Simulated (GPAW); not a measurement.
Runs of GPAW 26.7.0 on MgSe. Symmetry: F-43m, No. 216, cubic system. Conventional cell: a = 5.938 Å, b = 5.938 Å, c = 5.938 Å, α = 90.00°, β = 90.00°, γ = 90.00°. Around Se (site symmetry -43m) lie 4 Mg at 2.57 Å. Around Mg (site symmetry -43m) lie 4 Se at 2.57 Å. The cell comes from a database or a generator and needn't be the stable form of this composition.

```tsv
task	level	potentials or basis	k mesh	cutoff (eV)	smearing	maxiter	eps inf used	exx fraction	band path	band points	mesh quality	gap on the mesh (eV)	pressure (GPa)
hybrid scf	r2SCAN-EpsX	GPAW PAW data sets (gpaw-data 1.2.1), pw	3 × 3 × 3	550	fermi-dirac 0.001 eV	40	4.208	0.238	-	-	coarse	(a)	-
band structure	PBEsol	PAW data sets generated in the run's folder for this functional, pw	8 × 8 × 8	800	fermi-dirac 0.05 eV	150	-	-	GXWKGLUWLK,UX	100	not flagged	2.53	0.0
band structure	r2SCAN	GPAW PAW data sets (gpaw-data 1.2.1), pw	8 × 8 × 8	800	fermi-dirac 0.05 eV	150	-	-	GXWKGLUWLK,UX	100	not flagged	3.36	0.3
band structure	LDA	the program's PAW data sets (release 1.2.1) made for this functional, pw	8 × 8 × 8	800	fermi-dirac 0.05 eV	150	-	-	GXWKGLUWLK,UX	100	not flagged	2.41	(b)
```

Alike in all rows: no spin polarisation; cell as given.

Problem. Estimate the missing entries.

Solution. (a) 4.68; (b) -1.6.

Caveats: some runs use coarse meshes; the PAW data sets were made with another functional, which shifts forces and pressure a little (some runs); exact exchange converges slowly with the k mesh, and this mesh is small (some runs); the scaled meta-GGA exchange is a class typed in the script (some runs); an odd mesh through Γ misses points on the zone boundary, where band edges often lie (some runs).

A k mesh can miss the band edges, and the runs leave out spin-orbit coupling on Se.

Not every run made on this cell is shown here.

Cost: 4 timed runs behind this (inputs of 2 atoms) took 62 s to 12 min of wall time each, on one thread of Arm Neoverse V1 or Intel Xeon Platinum 8488C (Sapphire Rapids). Of these: LDA band structure, 62 s; PBEsol band structure, 65 s; r2SCAN band structure, 3.5 min. Each time covers all that its run computed. The hosts were shared with other jobs.
